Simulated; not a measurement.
Crystal: CuCl2.

```
Cu Cl
1.0
     4.52065    0.00000    0.00000
     0.00000    4.52065    0.00000
     0.00000    0.00000    4.31771
Cu Cl
1 2
Direct
  0.00000 0.00000 0.00000
  0.00000 0.50000 0.00000
  0.50000 0.00000 0.00000
```

Measurements of this composition are mostly on another form, of space group No. 12.

- Program: an electronic-structure code
- Task: relaxation of cell and atoms
- Functional: r2SCAN
- Potentials or basis: built-in PAW
- Cutoff: 500 eV (not typed: the program's choice for these potentials)
- k mesh: 6 × 6 × 6
- Occupations: fermi-dirac, width 0.05 eV
- Spin: no spin polarisation
- Hubbard terms: Cu d U = 1 eV

At the start: volume 29.41 Å³/atom.

Question: How do energy, volume and symmetry change on relaxing?

Answer: It ends after 8 steps and the volume is 26.93 Å³/atom (-8.4 %); space group P4/mmm (No. 123, to 0.05 Å).

Step by step:
```
step  energy change (eV)  largest force (eV/Å)  volume (Å³)
   1              0.0000                0.0000        88.24
   2             -0.0034                0.0000        87.17
   3             -0.0062                0.0000        84.97
   4             -0.0075                0.0000        83.67
   5             -0.0098                0.0000        79.40
   6             -0.0102                0.0000        80.41
   7             -0.0102                0.0000        80.80
   8             -0.0093                0.0000        80.80
```

Final structure:
```
Cu Cl
1.0
     4.49250    0.00000    0.00000
     0.00000    4.49250    0.00000
     0.00000    0.00000    4.00340
Cu Cl
1 2
Direct
  0.00000 0.00000 0.00000
  0.00000 0.50000 0.00000
  0.50000 0.00000 0.00000
```

Caveat: the plane-wave basis is chosen anew once the cell has moved, so the energies of steps on either side of that aren't comparable; an odd number of electrons without spin polarisation forces a metal; a magnetic or distorted state may lie lower; the run has no spin polarisation; U without spin polarisation on a metal has little footing; the PAW data sets come from PBE, with cores solved anew for the run's functional, which leaves a small shift of forces and pressure.

The r2SCAN+U cell relaxation behind this (3 atoms in its input) took 61 s on 2 threads of Arm Neoverse V1, with a peak memory of 0.63 GiB. Launch command: `dft run input.yaml --threads 2 --pin off --max-ram 5632MiB --backend cpu --events-out ev --progress --plain --runs-dir out`. The host was shared with other jobs. The program was a development build.
